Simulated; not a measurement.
# LiH with Cs replacing Li: Gradients around a point defect

Defect: Cs replacing Li, neutral cell, 54 atoms; a supercell of LiH (rock salt type, Fm-3m) built from a Materials Project structure (computed, not necessarily an observed phase), with the ions relaxed around the defect (PBE).

Space group Fm-3m (No. 225); a = 12.0517 Å.

```
site  Wyckoff  site symmetry       x       y       z
  Cs       4a           m-3m  0.0000  0.0000  0.0000
 Li2      48h           m.m2  0.1736  0.1736  0.0000
 Li5      32f            .3m  0.3353  0.1647  0.1647
Li15      24e           4m.m  0.5000  0.5000  0.3396
 H28      32f            .3m  0.1648  0.1648  0.1648
 H30      24e           4m.m  0.5000  0.5000  0.2023
 H32      48i           m.m2  0.5000  0.3335  0.3335
 H41       4b           m-3m  0.5000  0.5000  0.5000
```

One atom of each set is listed; the run and its k-mesh use a cell of 54 atoms with edges of 8.52, 8.52, 8.52 Å.

Level of theory: DFT, PBE, plane waves and PAW, scalar-relativistic, 420 eV cutoff, Γ-centred 3×3×3 k-points, Fermi–Dirac smearing 0.01 eV.

V_zz is the principal component of the electric field gradient with the largest magnitude, η = (V_xx − V_yy)/V_zz and C_Q = eQV_zz/h.

Moments used: Q(133Cs) = -3.430 mb; Q(2H) = 2.858 mb; Q(7Li) = -40.10 mb.

Q: List the sites by distance from the defect with their parameters.

A: The run is not spin-polarised.

```csv
site,atoms alike,distance (Å),V_zz (10²¹ V/m²),η,C_Q (MHz)
Cs,1,0.00,0.00,–,0
H30,6,2.44,0.41,0.00,0.028
Li2,12,2.96,0.14,0.90,-0.134
H28,8,3.44,-0.026,0.00,-0.002
Li15,6,4.09,-0.15,0.00,0.145
H32,12,4.49,-0.050,0.88,-0.003
Li5,8,4.92,0.005,0.00,-0.005
H41,1,6.03,0.00,–,0
```

In the pure host every site is cubic and has no gradient, so all of these come from the defect and its images; values under about 0.05 can also be noise of the relaxation.

The impurity has 6 H at 2.44 Å.

The defect repeats with the cell of 54 atoms, so it feels its images. H32, Li5 and H41 lie about as near to a second image as to the first, so V_zz and η there (zeros too) aren't those beside a lone defect. The relaxation keeps the site symmetry m-3m of the start, so the impurity can't leave its site; a start off the site could end lower. With these PAW files V_zz is typically within 2 to 3 % of all-electron values, but misses above 10 % occur on Li. Where η is near 1 the sign of V_zz means little.

Timing: the run behind this (54 atoms in its input) needed 1.8 min of wall time on one thread of Arm Neoverse N1. Launch command: `dft run input.yaml --threads 1 --pin off --max-ram 3072MiB --backend cpu --events-out ev --progress --plain --runs-dir out`. The machine was shared, so the time is rough. The program was a development build.
